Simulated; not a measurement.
EuFe2As2:

```
CELL_PARAMETERS angstrom
-1.95310 1.95310 6.06235
1.95310 -1.95310 6.06235
1.95310 1.95310 -6.06235
ATOMIC_POSITIONS crystal
Eu 0.00000 0.00000 0.00000
As 0.63750 0.63750 0.00000
As 0.36250 0.36250 0.00000
Fe 0.75000 0.25000 0.50000
Fe 0.25000 0.75000 0.50000
```

Base run:

```yaml
Program: an electronic-structure code
Functional: PBEsol
Potentials_or_basis: built-in PAW
Cutoff: "420 eV (not typed: the program's choice for these potentials)"
k_mesh: 10 × 10 × 10
Occupations: fermi-dirac, width 0.05 eV
Spin: no spin polarisation
```

Its results: band gap on the k mesh none (metal or under the smearing width); pressure -14.7 GPa; largest force 1.058 eV/Å.

Task: The run is repeated on the same cell with these changes: spin from no spin polarisation to collinear spin, ferrimagnetic start. What comes out?

Result: Band gap on the k mesh none (metal or under the smearing width); pressure -8.1 GPa; net moment 7.00 μB per cell; site moments Eu +6.77; As -0.02; Fe -1.54, +1.58 μB; largest force 0.827 eV/Å.

Caveats: without U or exact exchange the f levels are misplaced, which can close gaps and shift moments and volumes; the PAW data sets come from PBE, with cores solved anew for the run's functional, which leaves a small shift of forces and pressure; forces of over 1 eV/Å show positions far from the minimum, so gaps and moduli don't describe the material at rest (some runs); spin-orbit coupling is left out, which moves the levels of the heavy elements (some runs).

Of two timed runs behind this (PBEsol single point; inputs of 5 atoms), the shorter took 20 s of wall time and the longer 2.3 min, on 2 threads of Arm Neoverse V1. Launch command: `dft run input.yaml --threads 2 --pin off --max-ram 5632MiB --backend cpu --events-out ev --progress --plain --runs-dir out`. The hosts were shared, so the times are rough. The program was a development build.
